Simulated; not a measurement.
In2SbAs:

```
Sb In As
1.0
     2.26983    1.31049    7.40137
    -2.26983    1.31049    7.40137
     0.00000   -2.62098    7.40137
Sb In As
1 2 1
Direct
  0.62469 0.62469 0.62469
  0.49513 0.49513 0.49513
  0.00491 0.00491 0.00491
  0.12526 0.12526 0.12526
```

The cell comes from a database or a generator and needn't be the stable form of this composition.

Base run:

| Quantity | Value |
| --- | --- |
| Program | unnamed code |
| Functional | LDA |
| Potentials or basis | built-in PAW |
| Cutoff | 420 eV (not typed: the program's choice for these potentials) |
| k mesh | 7 × 7 × 7 |
| Occupations | fermi-dirac, width 0.05 eV |
| Spin | no spin polarisation |

Its results: band gap on the k mesh none (metal or under the smearing width); pressure -3.5 GPa; largest force 0.035 eV/Å.

Problem. The run is repeated on the same cell with these changes: functional from LDA to r2SCAN; cutoff from 420 eV (not typed: the program's choice for these potentials) to 500 eV (not typed: the program's choice for these potentials). What comes out?

Solution. Band gap on the k mesh none (metal or under the smearing width); pressure -1.7 GPa; largest force 0.044 eV/Å.

Caveats: spin-orbit coupling is left out, which moves the levels of the heavy elements; the PAW data sets come from PBE, with cores solved anew for the run's functional, which leaves a small shift of forces and pressure.

Wall time of the runs with 4 atoms in the input: LDA band structure, 44 s; r2SCAN band structure, 46 s. They ran on 2 threads of Arm Neoverse V2. Launch command: `dft run input.yaml --threads 2 --pin off --max-ram 5632MiB --backend cpu --events-out ev --progress --plain --runs-dir out`. Each time covers all that its run computed. The hosts were shared, so the times are rough. The program was a development build.
